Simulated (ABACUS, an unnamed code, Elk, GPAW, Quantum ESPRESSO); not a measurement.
The equilibrium volume of PbSe

Symmetry: Fm-3m, No. 225, cubic system. Conventional cell: a = 6.121 Å, b = 6.121 Å, c = 6.121 Å, α = 90.00°, β = 90.00°, γ = 90.00°. Pb (site symmetry m-3m) is surrounded by 6 Se at 3.06 Å. Se (site symmetry m-3m) has 6 Pb at 3.06 Å as nearest neighbours.

```tsv
rung	level	program and potentials	cutoff (eV)	k mesh	smearing	task	core time	chip	equilibrium volume (Å³/atom)	miss	notes
GGA + dispersion	PBEsol+D4	unnamed code, all-electron LAPW, scalar-relativistic	-	8 × 8 × 8	fermi-dirac 0.05	relaxation of cell and atoms	26 s	Intel Xeon Platinum 8488C Sapphire Rapids	27.76	-3.2 %	-
GGA + dispersion	BLYP+D3(BJ)	GPAW, PAW data sets generated for this functional	600	6 × 6 × 6	fermi-dirac 0.05	equation of state	-	Intel Xeon 6975P-C Granite Rapids	29.09	+1.5 %	-
GGA + dispersion	OLYP+D3(BJ)	GPAW, PAW data sets generated for this functional	600	6 × 6 × 6	fermi-dirac 0.05	equation of state	-	Intel Xeon 6975P-C Granite Rapids	27.28	-4.8 %	-
GGA	PBEsol	GPAW, PAW data sets generated for this functional	600	6 × 6 × 6	fermi-dirac 0.05	equation of state	-	AMD EPYC 9R14 Zen 4	28.22	-1.6 %	-
GGA + dispersion	PBEsol+D3(zero damping)	GPAW, PAW data sets generated for this functional	600	6 × 6 × 6	fermi-dirac 0.05	equation of state	-	Intel Xeon Platinum 8375C Ice Lake	27.66	-3.5 %	-
GGA	PBEint	GPAW, PAW data sets generated for this functional	600	6 × 6 × 6	fermi-dirac 0.05	equation of state	-	Intel Xeon Platinum 8375C Ice Lake	28.68	+0.0 %	-
GGA	PBEsol	ABACUS, PseudoDojo NC SR 0.4.1 PBEsol standard, plane waves	1184	8 × 8 × 8	fermi-dirac 0.05	equation of state	-	Intel Xeon 6975P-C Granite Rapids	28.40	-0.9 %	-
GGA	PBEsol	Quantum ESPRESSO, PseudoDojo 0.4.1 SR PBEsol standard	1170	8 × 8 × 8	fermi-dirac 0.05	equation of state	-	Arm Neoverse V2	28.40	-0.9 %	-
GGA	PBEsol	Elk, all-electron APW+lo, large basis	-	8 × 8 × 8	fermi-dirac 0.05	equation of state	-	Arm Neoverse V2	(a)	?	-
GGA	PBE	ABACUS, PseudoDojo NC SR 0.4.1 PBE standard, plane waves	1184	8 × 8 × 8	fermi-dirac 0.05	equation of state	-	Intel Xeon Platinum 8259CL Skylake/Cascade Lake	30.04	+4.8 %	-
```

Times are single runs on shared hosts, so they are rough; meshes, cutoffs and the tasks' sizes weigh on the time. All rows: no spin polarisation. Smearing widths are in eV. Meshes differ between rows, which moves values too. Meshes are those of the run's cell of 2 atoms unless a note names another. Relaxations start from the cell shown or near it and stop with a little pressure left. Misses use the values as printed. Runs on faulty files, with rough fits or with known faults for this quantity aren't shown. No row holds spin-orbit coupling.

Measured: 28.67 Å³/atom at 298 K (COD entry, doi:10.1107/S0108270187091509). The runs are for a static lattice.

Problem. Estimate the value left out from the other rows.

Solution. (a) 28.41 Å³/atom, miss -0.9 %.

The version of Quantum ESPRESSO was 7.5.
